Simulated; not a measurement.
# Ta2C: pressure against volume, part 3 of 4

Aim: scale the cell of Ta2C up and down at fixed shape and fractional positions, and get the equilibrium volume and bulk modulus with LAPW, PAW and all-electron datasets made for the crystal.

DFT LDA; a database cell (COD). «Crystal datasets» are all-electron PAW datasets made for this crystal. Earlier steps stand in the parts before.

**9. Volume × 1.01, PAW**

File input.yaml:

```yaml
crystal:
  lattice:
    - [3.1162194183, 0.0, 0.0]
    - [-1.5581097092, 2.69872518, 0.0]
    - [0.0, 0.0, 4.9628333433]
  atoms:
    - { symbol: Ta, position: [0.3333333333, 0.6666666667, 0.25201] }
    - { symbol: Ta, position: [0.6666666667, 0.3333333333, 0.74799] }
    - { symbol: C, position: [0.0, 0.0, 0.0] }
kpoints:
  mp_grid: { grid: [15, 15, 8] }
scf:
  occupations: { method: fermi_dirac, width: 0.03 }
hamiltonian:
  xc: lda
  pseudopotentials: { kind: paw }
output:
  forces: true
  stress: true
  eigenvalues: true
  efg: { contact_densities: true }
  write_density: true
  write_potential: true
  elf: true
  volumetric_format: npy
```

Started as:

```console
> dft run input.yaml --threads 1 --pin off --max-ram 4096MiB --backend cpu --events-out ev --progress --plain --runs-dir out
```

Standard output:

```text
Ta: output.efg is read without spin–orbit coupling, which moves field gradients at and beside such atoms by some per cent and up to a factor of two; PAW files take it under magnetization.noncollinear and magnetization.spin_orbit
Engine: dft
Pseudopotentials: kind: paw
Pseudopotential: Ta, paw, valence charge 13, recommended cutoff 420 eV (normal)
Pseudopotential: C, paw, valence charge 4, recommended cutoff 420 eV (normal)
Functional definition: SPW92
  exchange = slater_x
  correlation = pw_c
Crystal: 3 atoms, lattice volume = 41.737 Å³
Basis set: ecut = 420 eV, 809 PW (Γ)
Bands: 19, of which v1, the nominal top of the filled ones, is band 15 counted from 1 (14 counted from 0)
Symmetry: 12 space group operations
Space group: P-3m1 (ITA 164), of the structure as read, at distance tolerance 3.5e-5 Å
k-points: 192 of 1800
Non-local potential: Ta, projectors of the file, l = 0: 3, l = 1: 2, l = 2: 2, l = 3: 1
Non-local potential: C, projectors of the file, l = 0: 2, l = 1: 2, l = 2: 1
PAW form: soft (Blöchl's): semilocal exchange-correlation on the pseudo side does not see the compensation charge
PAW frozen core: Ta, regenerated for the run's functional, and the local potential with it (the file was generated under x = pbe(κ = 0.804, μ = 0.2195149727645171), c = pbe(β = 0.06672455060314922))
PAW frozen core: C, regenerated for the run's functional, and the local potential with it (the file was generated under x = pbe(κ = 0.804, μ = 0.2195149727645171), c = pbe(β = 0.06672455060314922))
PAW one-centre angular grid: Ta, 590 points (default); XC on 64 Gauss nodes
PAW one-centre angular grid: C, 110 points (default); XC on 64 Gauss nodes
Initial density: superposition of atomic densities (neutral atoms: chi_scale 0, normalization atom), corrected by the library's trained network
Initial wavefunctions: pseudopotential atomic-orbital guess
Functional: x = slater, c = lda
SCF iter   1: F=—  HF=-19610.105583 eV  |F-HF|=—  |Δ(HF+E_count)|=         —  Δρ=6.36e-3  dr2=1.05e-2  ethr=1.77e-3  ⟨swp⟩=6.0  Hψ=17103  notcnv=0
preconditioner: auto → Kerker (q_TF=auto, 2.582 Å⁻¹)  [metal: Δε(μ)=0.024 eV  Ē_g=7.010 eV  σ=0.030 eV  W_gap=0.19  n_scr=10 (ndim 8)  ℏωp=21.5 eV  f_vac=0.000  D(μ)=0.64/eV (n_scr^D=2)]
SCF iter   2: F=—  HF=-19610.103452 eV  |F-HF|=—  |Δ(HF+E_count)|=   2.13e-3  Δρ=3.69e-3  dr2=4.12e-3  ethr=3.51e-5  ⟨swp⟩=1.6  Hψ=5425  notcnv=0
SCF iter   3: F=—  HF=-19610.102402 eV  |F-HF|=—  |Δ(HF+E_count)|=   1.05e-3  Δρ=6.16e-4  dr2=1.62e-4  ethr=1.37e-5  ⟨swp⟩=2.1  Hψ=4188  notcnv=0
SCF iter   4: F=—  HF=-19610.102353 eV  |F-HF|=—  |Δ(HF+E_count)|=   4.85e-5  Δρ=2.25e-4  dr2=1.50e-5  ethr=5.41e-7  ⟨swp⟩=2.0  Hψ=4813  notcnv=0
SCF iter   5: F=—  HF=-19610.102347 eV  |F-HF|=—  |Δ(HF+E_count)|=   5.53e-6  Δρ=3.31e-5  dr2=5.65e-7  ethr=4.99e-8  ⟨swp⟩=2.1  Hψ=4605  notcnv=0
SCF iter   6: F=-19610.102347 eV  HF=-19610.102347 eV  |F-HF|=2.69e-8  |Δ(HF+E_count)|=   9.41e-8  Δρ=8.06e-6  dr2=4.62e-8  ethr=3.33e-10  ⟨swp⟩=9.9  Hψ=25064  notcnv=0
SCF 1 converged in 6 iterations: F = -19610.102347 eV  dr2 = 4.62e-8
SCF converged after 6 iterations
Free energy (F): -19610.102347 eV
Harris-Foulkes:  -19610.102347 eV  (|F-HF|=2.69e-8)
Internal energy: -19610.100330 eV  (E = F + TS)
E sigma→0 (E₀):  -19610.101339 eV
Entropy (-TS):   -0.002018 eV (-0.673 meV/atom)
Fermi energy:    17.932205 eV
--- Per-component energies (eV) ---
  E_band       = -206.654162
  E_kinetic    = 820.861868
  E_local      = -1214.409781  (includes V_loc(G=0)·N_el)
  E_nonlocal   = 66.999297
  E_hartree    = 415.953513
  E_xc         = -482.297007
  E_vxc        = -468.622087  (∫ρ·V_xc dr)
  E_paw        = -16389.105723  (= ΣΔE_a)
  E_vpaw       = -243.389055  (= ΣTr[D̂ρ^β])
  E_aug_tail   = 0.000275  (compensation charges beyond the density's cutoff)
  E_ewald      = -2828.683410
  E_core_change = 0.580638  (= ΣΔE_core)
  E_smearing   = -0.002018  (= −TS)
  E_closure    = 0.000000  (closes the sum)
  Σ components = -19610.102347   (vs F -19610.102347, Δ=0.00e0)
--- Forces (eV/Å), atoms counted from 1 ---
  atom   1  Ta     0.00000000     0.00000000    -0.16931653
  atom   2  Ta    -0.00000000    -0.00000000     0.16931653
  atom   3  C      0.00000000    -0.00000000     0.00000000
  max |Σ_I F_I| component: 3.70e-17 eV/Å
--- Stress (GPa, compression-positive) ---
      -10.628241       0.000000      -0.000000
        0.000000     -10.628241      -0.000000
       -0.000000      -0.000000     -11.513316
  P = ⅓ Tr σ = -10.9233 GPa (-109.233 kbar)
--- PAW observables at the nuclei: V_zz in 10²¹ V/m², potentials from the cell's mean, atoms counted from 1 ---
  atom   1  Ta V_zz =    -8.290726   η = 0.0000   by run symmetry: allowed
            electrostatic potential = -14499.892980 V   contact ρ = 8123699.697857 e/Å³
  atom   2  Ta V_zz =    -8.290726   η = 0.0000   by run symmetry: allowed
            electrostatic potential = -14499.892980 V   contact ρ = 8123699.697857 e/Å³
  atom   3  C  V_zz =    +0.005467   η = 0.0000   by run symmetry: allowed
            electrostatic potential = -429.696752 V   contact ρ = 852.485924 e/Å³
--- Band table (eV; the first three rows and the last of 192) ---
  k-point 0: bands = ["-49.8709", "-49.8064", "-16.8296", "-16.1754", "-16.1754", "-16.0678", "-16.0678", "-15.9842", "5.1608", "11.1901", "14.3866", "14.3866", "15.0098", "17.9096", "18.4162", "18.4162", "19.0326", "19.0326", "20.2522"]
  k-point 1: bands = ["-49.8685", "-49.8088", "-16.7996", "-16.1714", "-16.1714", "-16.0719", "-16.0719", "-16.0183", "5.2248", "11.0775", "14.3477", "14.3477", "15.1052", "17.7365", "18.2684", "18.2684", "19.1913", "19.1913", "20.4896"]
  k-point 2: bands = ["-49.8615", "-49.8159", "-16.7135", "-16.1599", "-16.1599", "-16.1141", "-16.0835", "-16.0835", "5.3881", "10.8012", "14.2608", "14.2608", "15.3763", "17.3327", "17.9705", "17.9705", "19.6832", "19.6832", "20.9478"]
  k-point 191: bands = ["-49.7996", "-49.7996", "-16.6655", "-16.6655", "-16.5540", "-16.5154", "-16.1368", "-16.1368", "7.1299", "12.2845", "12.2845", "13.8695", "16.4603", "16.8527", "16.8527", "19.1593", "20.2670", "20.2670", "22.9474"]
```

Wall time 10 s (1 thread of Arm Neoverse V2, shared host); peak memory 0.44 GiB.

In short: pressure -10.92 GPa; no gap; largest force 0.169 eV/Å; Vzz Ta1 -8.29 (η = 0.00), C3 0.01 (η = 0.00) (10²¹ V/m²).

**10. Volume × 1.01, crystal datasets**

input.yaml: that of step 9 with these lines changed.

```diff
@@ -15,3 +15,3 @@
   xc: lda
-  pseudopotentials: { kind: paw }
+  pseudopotentials: { kind: all_electron, datasets: crystal }
 output:
@@ -21,5 +21 @@
   efg: { contact_densities: true }
-  write_density: true
-  write_potential: true
-  elf: true
-  volumetric_format: npy
```

Started as:

```console
> dft run input.yaml --threads 1 --pin off --max-ram 4096MiB --backend cpu --events-out ev --progress --plain --runs-dir out
```

Standard output:

```text
hamiltonian.pseudopotentials.datasets: crystal makes datasets for this crystal and solves the spheres of its atoms anew in each pass: cutoff 460.0 eV, the density's 1840.0 eV; for an error of 0.50 meV an atom under PBE, 1.5 meV for the cell; an energy difference from a run of another recipe may be off by several times the error for the cell, under r2SCAN by more, where some 0.1 meV an atom stays at smaller errors; C in spheres of 0.852 Å, 4 of its electrons in bands; Ta in spheres of 1.334 Å, 27 of its electrons in bands
band count auto-derived: 39 (N_el = 58.0; filled up to band 29; 35 by the electrons, moments and atoms)
Ta: output.efg is read without spin–orbit coupling, which moves field gradients at and beside such atoms by some per cent and up to a factor of two; PAW files take it under magnetization.noncollinear and magnetization.spin_orbit
Engine: dft
Pseudopotentials: kind: all_electron
Pseudopotential: Ta, paw, valence charge 27, recommended cutoff 460 eV (normal), Koelling and Harmon's equation, gaussian nucleus
Pseudopotential: C, paw, valence charge 4, recommended cutoff 460 eV (normal), Koelling and Harmon's equation, gaussian nucleus
Functional definition: SPW92
  exchange = slater_x
  correlation = pw_c
Crystal: 3 atoms, lattice volume = 41.737 Å³
Basis set: ecut = 460 eV, 965 PW (Γ)
Bands: 39, of which v1, the nominal top of the filled ones, is band 29 counted from 1 (28 counted from 0)
Symmetry: 12 space group operations
Space group: P-3m1 (ITA 164), of the structure as read, at distance tolerance 3.5e-5 Å
k-points: 192 of 1800
Non-local potential: Ta, projectors of the file, l = 0: 2, l = 1: 2, l = 2: 1, l = 3: 2
Non-local potential: C, projectors of the file, l = 0: 1, l = 1: 1
PAW form: soft (Blöchl's): semilocal exchange-correlation on the pseudo side does not see the compensation charge
PAW one-centre angular grid: Ta, 590 points (default); XC on its mesh's 1813 points in the sphere
PAW one-centre angular grid: C, 110 points (default); XC on its mesh's 1917 points in the sphere
Initial density: superposition of atomic densities (neutral atoms: chi_scale 0, normalization atom)
Initial wavefunctions: pseudopotential atomic-orbital guess
Functional: x = slater, c = lda
iter 1 solved again at ethr=2.70e-2 eV; its pass at ethr=1.00e-1 eV (dr2=1.57e1 eV) is discarded
SCF iter   1: F=—  HF=-849674.117303 eV  |F-HF|=—  |Δ(HF+E_count)|=         —  Δρ=1.54e-1  dr2=1.51e1  ethr=2.70e-2  ⟨swp⟩=2.0  Hψ=35868  notcnv=0
preconditioner: auto → Kerker (q_TF=auto, 2.882 Å⁻¹)  [metal: Δε(μ)=0.021 eV  Ē_g=23.683 eV  σ=0.030 eV  W_gap=0.17  n_scr=22 (ndim 8)  ℏωp=42.2 eV  f_vac=0.000  D(μ)=0.69/eV (n_scr^D=2)]
SCF iter   2: F=—  HF=-849671.072804 eV  |F-HF|=—  |Δ(HF+E_count)|=    3.04e0  Δρ=6.92e-2  dr2=3.08e0  ethr=2.60e-2  ⟨swp⟩=3.1  Hψ=15771  notcnv=0  defer=1
iter 3 solved again at ethr=3.30e-4 eV; its pass at ethr=5.31e-3 eV (dr2=1.91e-1 eV) is discarded
SCF iter   3: F=—  HF=-849670.109710 eV  |F-HF|=—  |Δ(HF+E_count)|=   9.63e-1  Δρ=2.40e-2  dr2=1.92e-1  ethr=3.30e-4  ⟨swp⟩=2.0  Hψ=33270  notcnv=0
SCF iter   4: F=—  HF=-849670.113199 eV  |F-HF|=—  |Δ(HF+E_count)|=   3.49e-3  Δρ=1.03e-2  dr2=2.45e-2  ethr=3.30e-4  ⟨swp⟩=3.1  Hψ=18791  notcnv=0
SCF iter   5: F=—  HF=-849670.124206 eV  |F-HF|=—  |Δ(HF+E_count)|=   1.10e-2  Δρ=2.71e-3  dr2=1.86e-3  ethr=4.22e-5  ⟨swp⟩=3.0  Hψ=16467  notcnv=0
SCF iter   6: F=—  HF=-849670.121904 eV  |F-HF|=—  |Δ(HF+E_count)|=   2.30e-3  Δρ=7.08e-4  dr2=1.69e-4  ethr=3.21e-6  ⟨swp⟩=3.0  Hψ=18154  notcnv=0
SCF iter   7: F=—  HF=-849670.125537 eV  |F-HF|=—  |Δ(HF+E_count)|=   3.63e-3  Δρ=3.25e-4  dr2=2.74e-5  ethr=2.91e-7  ⟨swp⟩=3.0  Hψ=20531  notcnv=0
SCF iter   8: F=—  HF=-849670.125541 eV  |F-HF|=—  |Δ(HF+E_count)|=   4.34e-6  Δρ=9.29e-5  dr2=5.26e-6  ethr=4.72e-8  ⟨swp⟩=2.0  Hψ=13085  notcnv=0
SCF iter   9: F=—  HF=-849670.125541 eV  |F-HF|=—  |Δ(HF+E_count)|=   5.62e-7  Δρ=1.65e-5  dr2=3.36e-7  ethr=9.06e-9  ⟨swp⟩=3.0  Hψ=13837  notcnv=0
SCF iter  10: F=—  HF=-849670.125541 eV  |F-HF|=—  |Δ(HF+E_count)|=   1.05e-7  Δρ=4.96e-6  dr2=2.78e-8  ethr=5.80e-10  ⟨swp⟩=3.0  Hψ=13991  notcnv=0
SCF iter  11: F=-849670.125541 eV  HF=-849670.125541 eV  |F-HF|=2.56e-9  |Δ(HF+E_count)|=   1.61e-8  Δρ=1.82e-6  dr2=2.37e-9  ethr=4.79e-11  ⟨swp⟩=3.0  Hψ=14292  notcnv=0
SCF 1 converged in 11 iterations: F = -849670.125541 eV  dr2 = 2.37e-9
  Residual-converged pass: ⟨swp⟩=2.0  Hψ=10561  notcnv=0  max |occ|·‖R‖ = 6.4e-6 eV (tolerance 6.5e-6 eV)  dr2=2.36e-9  dr2_onsite=3.55e-9  max |Δocc| = 1.6e-9
SCF converged after 11 iterations
Free energy (F): -849670.125541 eV
Harris-Foulkes:  -849670.125541 eV  (|F-HF|=2.56e-9)
Internal energy: -849670.123514 eV  (E = F + TS)
E sigma→0 (E₀):  -849670.124527 eV
Entropy (-TS):   -0.002027 eV (-0.676 meV/atom)
Past the cutoff: the bands carry plane waves up to 1.75 times it, of which those up to 1.5 times it add -0.000514 eV an atom, each by itself; the spheres take 0.000532 eV an atom off the energy for waves past 1.75 times it
By the cutoff:   a pressure is off by up to 0.011 GPa (1.2 times the spheres' own share and the shells' term, over an atom's volume, and 0.004 GPa: a bound that held against runs at twice the plane waves)
Past the cutoffs: a stress includes 0.0099 GPa for waves and charges beyond them, in addition to the slope of what the spheres take
In the spheres:  the bands' charges fall short by 1.8e-7 e at most (sound up to 1e-3)
Fermi energy:    23.300788 eV
--- Per-component energies (eV) ---
  The terms above E_closure are by the made datasets' own strengths, without shells solved beside the bands.
--- Forces (eV/Å), atoms counted from 1 ---
  atom   1  Ta     0.00000000     0.00000000    -0.17264347
  atom   2  Ta    -0.00000000    -0.00000000     0.17264347
  atom   3  C      0.00000000    -0.00000000     0.00000000
  max |Σ_I F_I| component: 3.70e-17 eV/Å
--- Stress (GPa, compression-positive) ---
      -10.670300       0.000000      -0.000000
        0.000000     -10.670300      -0.000000
       -0.000000      -0.000000     -11.593125
  P = ⅓ Tr σ = -10.9779 GPa (-109.779 kbar)
--- PAW observables at the nuclei: V_zz in 10²¹ V/m², potentials from the cell's mean, atoms counted from 1 ---
  atom   1  Ta V_zz =    -8.143617   η = 0.0000   by run symmetry: allowed
            electrostatic potential = -14493.878916 V   contact ρ = 8119567.926731 e/Å³
  atom   2  Ta V_zz =    -8.143617   η = 0.0000   by run symmetry: allowed
            electrostatic potential = -14493.878916 V   contact ρ = 8119567.926731 e/Å³
  atom   3  C  V_zz =    -0.000058   η = 0.0000   by run symmetry: allowed
            electrostatic potential = -427.630194 V   contact ρ = 852.633169 e/Å³
--- Band table (eV; the first three rows and the last of 192) ---
  k-point 0: bands = ["-44.5056", "-44.4411", "-11.4701", "-10.8144", "-10.8144", "-10.7061", "-10.7061", "-10.6247", "3.6485", "3.6534", "3.6716", "3.6716", "3.6729", "3.6837", "3.6837", "3.6918", "3.6918", "3.6985", "3.7013", "3.7035", "3.7121", "3.7121", "10.5401", "16.5640", "19.7629", "19.7629", "20.3870", "23.2765", "23.7833", "23.7833", "24.3979", "24.3979", "25.6195", "25.6195", "26.1640"]
  k-point 1: bands = ["-44.5032", "-44.4436", "-11.4401", "-10.8103", "-10.8103", "-10.7102", "-10.7102", "-10.6588", "3.6482", "3.6530", "3.6702", "3.6702", "3.6743", "3.6820", "3.6820", "3.6942", "3.6942", "3.6978", "3.7014", "3.7034", "3.7129", "3.7129", "10.6046", "16.4516", "19.7239", "19.7239", "20.4818", "23.1038", "23.6359", "23.6359", "24.5565", "24.5565", "25.8568", "25.8568", "26.3969"]
  k-point 2: bands = ["-44.4962", "-44.4506", "-11.3541", "-10.7987", "-10.7987", "-10.7547", "-10.7219", "-10.7219", "3.6476", "3.6518", "3.6678", "3.6678", "3.6778", "3.6778", "3.6778", "3.6958", "3.6999", "3.6999", "3.7016", "3.7031", "3.7141", "3.7141", "10.7687", "16.1755", "19.6364", "19.6364", "20.7515", "22.7012", "23.3381", "23.3381", "25.0483", "25.0483", "26.3147", "26.3147", "26.9045"]
  k-point 191: bands = ["-44.4344", "-44.4344", "-11.3047", "-11.3047", "-11.1924", "-11.1539", "-10.7773", "-10.7773", "3.6634", "3.6634", "3.6765", "3.6837", "3.6837", "3.6858", "3.6864", "3.6873", "3.6873", "3.6907", "3.6911", "3.6911", "3.7069", "3.7069", "12.5196", "17.6588", "17.6588", "19.2444", "21.8313", "22.2256", "22.2256", "24.5283", "25.6345", "25.6345", "28.3135", "28.3135", "30.6224"]
```

Run time: 99 s. Hardware: 1 thread of Arm Neoverse V2, shared host; peak memory 1.6 GiB.

Read from it: pressure -10.98 GPa; no gap; largest force 0.173 eV/Å; Vzz Ta1 -8.14 (η = 0.00), C3 0 (by symmetry or below 0.004) (10²¹ V/m²).

**11. Volume × 1.04, LAPW**

File input.yaml:

```yaml
crystal:
  lattice:
    - [3.1467725374, 0.0, 0.0]
    - [-1.5733862687, 2.7251849573, 0.0]
    - [0.0, 0.0, 5.0114916751]
  atoms:
    - { symbol: Ta, position: [0.3333333333, 0.6666666667, 0.25201] }
    - { symbol: Ta, position: [0.6666666667, 0.3333333333, 0.74799] }
    - { symbol: C, position: [0.0, 0.0, 0.0] }
kpoints:
  mp_grid: { grid: [15, 15, 8] }
  band_path:
    path:
      - [0.0, 0.0, 0.0]
      - [0.5, 0.0, 0.0]
      - [0.3333333333, 0.3333333333, 0.0]
      - [0.0, 0.0, 0.0]
      - [0.0, 0.0, 0.5]
      - [0.5, 0.0, 0.5]
      - [0.3333333333, 0.3333333333, 0.5]
      - [0.0, 0.0, 0.5]
      - [0.5, 0.0, 0.5]
    npoints: 5
scf:
  occupations: { method: fermi_dirac, width: 0.03 }
hamiltonian:
  xc: lda
  pseudopotentials: { kind: all_electron, lapw: { basis_error: 0.001 } }
output:
  forces: true
  stress: true
  eigenvalues: true
```

Started as:

```console
> dft run input.yaml --threads 1 --pin off --max-ram 4096MiB --backend cpu --events-out ev --progress --plain --runs-dir out
```

Standard output, shortened:

```text
LAPW: plane waves up to 9.361 Å⁻¹, error target 1.0e-3 eV per atom; small_component_spin mean_spin; C in spheres of 0.908 Å, 6 of its electrons in bands, Dirac shells []; Ta in spheres of 1.304 Å, 43 of its electrons in bands, Dirac shells []
[...]
Pseudopotentials: kind: all_electron
Pseudopotential: Ta, LAPW, valence charge 43, Koelling and Harmon's equation, gaussian nucleus
[...]
--- Forces (eV/Å), atoms counted from 1 ---
  atom   1  Ta     0.00000000     0.00000000    -0.40869221
  atom   2  Ta     0.00000000     0.00000000     0.40869221
  atom   3  C      0.00000000     0.00000000     0.00000000
[...]
--- Stress (GPa, compression-positive) ---
      -17.571347       0.000000       0.000000
        0.000000     -17.571347       0.000000
        0.000000       0.000000     -18.710062
  P = ⅓ Tr σ = -17.9509 GPa (-179.509 kbar)
--- Band table (eV; the first three rows and the last of 192) ---
[...]
```

Run time: 2.8 min. Hardware: 1 thread of Arm Neoverse V2, shared host; peak memory 1.1 GiB.

Read from it: pressure -17.95 GPa; no gap; largest force 0.409 eV/Å.

(Part 3 of 4 ends here.)
